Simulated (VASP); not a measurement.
The system is SrSi3Au.

```xyz
5
Lattice="-2.2138 2.2138 4.9549 2.2138 -2.2138 4.9549 2.2138 2.2138 -4.9549" Properties=species:S:1:pos:R:3 pbc="T T T"
Au    0.0000    0.0000    6.2752
Sr    0.0000    0.0000    9.9005
Si    0.0000    2.2138    2.5352
Si    2.2138    0.0000    2.5352
Si    0.0000    0.0000    3.7512
```

The cell is a database's computed one.

Base run:

| Quantity | Value |
| --- | --- |
| Program | VASP 6.6.1 |
| Functional | revTPSS |
| Potentials or basis | VASP PAW PBE potentials, release 64 (Au, Sr_sv, Si) |
| Cutoff | 520 eV |
| k mesh | 9 × 9 × 9 |
| Occupations | fermi-dirac, width 0.05 eV |
| Spin | no spin polarisation |

Its results: pressure -1.7 GPa; largest force 0.046 eV/Å.

Question: After a change of settings the same cell gave: pressure 1.3 GPa; largest force 0.102 eV/Å. Which change was it?
A. functional from revTPSS to PBE; occupations from fermi-dirac, width 0.05 eV to gaussian, width 0.012 eV
B. functional from revTPSS to TPSS; further incar settings from ALGO = Normal; EDIFF = 1e-06 to ALGO = Normal; EDIFF = 1e-07; NBANDS = 24
C. functional from revTPSS to MS2; further incar settings from ALGO = Normal; EDIFF = 1e-06 to ALGO = Normal; EDIFF = 1e-07; NBANDS = 24

Answer: A.

Caveats: the PAW data sets were made with another functional, which shifts forces and pressure a little (some runs).

Wall time of the runs with 5 atoms in the input: PBE single point, 86 s; revTPSS band structure, 19 min; TPSS band structure, 20 min; MS2 band structure, 24 min. They ran on one MPI rank of Intel Xeon 6975P-C (Granite Rapids). Launch command: `mpirun -np 1 vasp_std > vasp.out`. This isn't a like-for-like benchmark. The hosts were shared with other jobs.
